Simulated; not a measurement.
A plane-wave DFT run (scalar-relativistic PAW potentials unless the input names others): input and command.

```yaml
crystal:
  lattice:
    - [3.1682734786, 3.1682734786, -4.4631407452]
    - [-3.1682734786, 3.1682734786, 4.4631407452]
    - [3.1682734786, -3.1682734786, 4.4631407452]
  atoms:
    - { symbol: Si, position: [0.5, 0.5, 0.5] }
    - { symbol: Al, position: [0.5, 0.0, 0.0] }
    - { symbol: Al, position: [0.0, -0.0032044132, 0.4967955868] }
    - { symbol: Al, position: [0.0, 0.5032044132, 0.0032044132] }
    - { symbol: Ga, position: [0.5089499091, 0.5044749545, 0.0044749545] }
    - { symbol: Ga, position: [0.4910500909, -0.0044749545, 0.4955250455] }
    - { symbol: Ga, position: [0.0, -0.0044749545, 0.0044749545] }
    - { symbol: Ga, position: [0.0, 0.5044749545, 0.4955250455] }
    - { symbol: "N", position: [0.2618933299, 0.3758713196, 0.6139779898] }
    - { symbol: "N", position: [0.2503632684, 0.869150953, 0.1187876846] }
    - { symbol: "N", position: [0.7381066701, 0.8520846599, 0.6139779898] }
    - { symbol: "N", position: [0.7496367316, 0.3684244161, 0.1187876846] }
    - { symbol: "N", position: [0.7381066701, 0.3860220102, 0.6241286804] }
    - { symbol: "N", position: [0.7496367316, 0.8812123154, 0.130849047] }
    - { symbol: "N", position: [0.2503632684, 0.8812123154, 0.6315755839] }
    - { symbol: "N", position: [0.2618933299, 0.3860220102, 0.1479153401] }
  host:
    lattice:
      - [3.1682734786, 0.0, 0.0]
      - [0.0, 3.1682734786, 0.0]
      - [0.0, 0.0, 4.4631407452]
    atoms:
      - { symbol: Al, position: [0.5, 0.5, 0.5] }
      - { symbol: Ga, position: [0.0, 0.0, 0.0] }
      - { symbol: "N", position: [0.5, 0.0, 0.7382749166] }
      - { symbol: "N", position: [0.0, 0.5, 0.2617250834] }
total_charge: 1
basis:
  ecutwfc: 420
  xc_grid: 2
kpoints:
  mp_grid: { grid: [3, 3, 3], shift: [0.0, 0.0, 0.0] }
hamiltonian:
  xc: pbe96
scf:
  occupations: { method: gaussian, width: 0.01 }
  max_iter: 100
output:
  forces: true
  eigenvalues: true
```

```bash
dft run input.yaml --threads 4 --pin off --max-ram 8192MiB --backend cpu --events-out ev --progress --plain --runs-dir out
```

Problem. What will the program do with this input?

Solution. The program refuses it, because of an unknown functional (hamiltonian.xc: "pbe" → "pbe96"). With the sound run's settings it is accepted.

Abridged log:
```
Error: YAML parse error: error: line 40 column 7: hamiltonian.xc: unknown variant `pbe96`, expected one of `lda`, `lda-pw`, `pw92`, `pbe`, `pbesol`, `rpbe`, `revpbe`, `blyp`, `pbe0`, `revpbe0`, `b3lyp`, `b3lyp5`, `hse06`, `wpbeh`, `hiss`, `lc_wpbe`, `cam_b3lyp`, `hf`, `r2scan`, `r2scanh`, `r2scan0`, `r2scan50`
  --> <input>:40:7
   |
38 |   mp_grid: { grid: [3, 3, 3], shift: [0.0, 0.0, 0.0] }
39 | hamiltonian:
40 |   xc: pbe96
   |       ^ hamiltonian.xc: unknown variant `pbe96`, expected one of `lda`, `lda-pw`, `pw92`, `pbe`, `pbesol`, `rpbe`, `revpbe`, `blyp`, `pbe0`, `revpbe0`, `b3lyp`, `b3lyp5`, `hse06`, `wpbeh`, `hiss`, `lc_wpbe`, `cam_b3lyp`, `hf`, `r2scan`, `r2scanh`, `r2scan0`, `r2scan50`
41 | scf:
42 |   occupations: { method: gaussian, width: 0.01 }
   |
```